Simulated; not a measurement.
HgF:

```
Hg F
1.0
    -1.83000    1.83000    5.45000
     1.83000   -1.83000    5.45000
     1.83000    1.83000   -5.45000
Hg F
2 2
Direct
  0.88900 0.88900 0.00000
  0.11100 0.11100 0.00000
  0.67700 0.67700 0.00000
  0.32300 0.32300 0.00000
```

| Property | Result |
| --- | --- |
| Program | unnamed code |
| Task | relaxation of cell and atoms |
| Functional | PBE |
| Dispersion | D3(BJ) |
| Potentials or basis | built-in PAW |
| Cutoff | 420 eV (not typed: the program's choice for these potentials) |
| k mesh | 10 × 10 × 10 |
| Occupations | fermi-dirac, width 0.05 eV |
| Spin | no spin polarisation |

At the start: volume 18.25 Å³/atom.

Question: Where does the relaxation end?

Answer: It ends after 10 steps and the volume is 19.22 Å³/atom (+5.3 %); space group I4/mmm (No. 139, to 0.05 Å).

Step by step:
| step | energy change (eV) | largest force (eV/Å) | volume (Å³) |
| --- | --- | --- | --- |
| 1 | 0.0000 | 2.5502 | 73.01 |
| 2 | -0.1643 | 0.8751 | 75.50 |
| 3 | -0.2126 | 0.1666 | 76.19 |
| 4 | -0.2232 | 0.1950 | 76.05 |
| 5 | -0.2239 | 0.0262 | 76.38 |
| 6 | -0.2244 | 0.0025 | 76.22 |
| 7 | -0.2342 | 0.0030 | 76.22 |
| 8 | -0.2336 | 0.0033 | 76.72 |
| 9 | -0.2333 | 0.0014 | 76.88 |
| 10 | -0.2349 | 0.0015 | 76.88 |

Final structure:
```
Hg F
1.0
    -1.87375    1.87375    5.47424
     1.87375   -1.87375    5.47424
     1.87375    1.87375   -5.47424
Hg F
2 2
Direct
  0.88357 0.88357 0.00000
  0.11643 0.11643 0.00000
  0.68668 0.68668 0.00000
  0.31332 0.31332 0.00000
```

Caveat: the plane-wave basis is chosen anew once the cell has moved, so the energies of steps on either side of that aren't comparable; the pressure holds a Pulay correction of +0.4 GPa for the finite cutoff.

The PBE+D3(BJ) cell relaxation behind this (4 atoms in its input) needed 79 s (wall time) on 2 threads of Arm Neoverse V1, with a peak memory of 0.54 GiB. Launch command: `dft run input.yaml --threads 2 --pin off --max-ram 5632MiB --backend cpu --events-out ev --progress --plain --runs-dir out`. The host was shared with other jobs. The program was a development build.
